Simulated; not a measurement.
**What DFT gives for Li2HfF6**

```yaml
crystal:
  lattice:
    - [4.95961, 0.00000, 0.00000]
    - [-2.47980, 4.29515, 0.00000]
    - [0.00000, 0.00000, 4.63072]
  atoms:
    - { symbol: Hf, position: [0.00000, 0.00000, 0.00000] }
    - { symbol: Li, position: [0.33330, 0.66670, 0.50000] }
    - { symbol: Li, position: [0.66670, 0.33330, 0.50000] }
    - { symbol: F, position: [0.00000, 0.32780, 0.25540] }
    - { symbol: F, position: [0.67220, 0.67220, 0.25540] }
    - { symbol: F, position: [0.32780, 0.00000, 0.25540] }
    - { symbol: F, position: [0.67220, 0.00000, 0.74460] }
    - { symbol: F, position: [0.32780, 0.32780, 0.74460] }
    - { symbol: F, position: [0.00000, 0.67220, 0.74460] }
```

Method: r2SCAN, no spin polarisation; PAW, plane waves to 500 eV, 6×6×6 Γ-centred mesh, fermi-dirac occupations (width 0.1 eV), atoms fixed.

(1) What do density and ELF say about some of the short contacts?

(2) How is the charge shared?

(3) Is the cell too large or too small?

(4) Metal or insulator? Give the gap.

(5) What is the formation energy?

Origin: a database entry at a rescaled volume.

Results:

(1) Hf–F at 2.01 Å: least valence density 0.77 e/Å³ and ELF 0.21 there. Li–F at 2.02 Å: least valence density 0.12 e/Å³ and ELF 0.02 there, a closed-shell (ionic or weak) contact. Both are smooth PAW fields, read partly inside the augmentation spheres.

(2) Bader charges in e: Li +0.92, Hf +2.93, F -0.80. In the mean Hf gives up most and F takes most.

(3) The pressure is -0.3 GPa (compression positive), so with the atoms held at these fractions the cell is close to zero pressure.

(4) The gap is 8.33 eV, indirect (the least direct gap found is 8.44 eV).

(5) -3.71 eV an atom against the elements' usual phases (free molecules for gases, crystals otherwise, with no correction for O₂ or N₂), so it is bound against them; other compounds may still compete. Relaxing would lower it.

The run behind this (9 atoms in its input) needed 99 s on one thread (processor not recorded). The program was a development build.
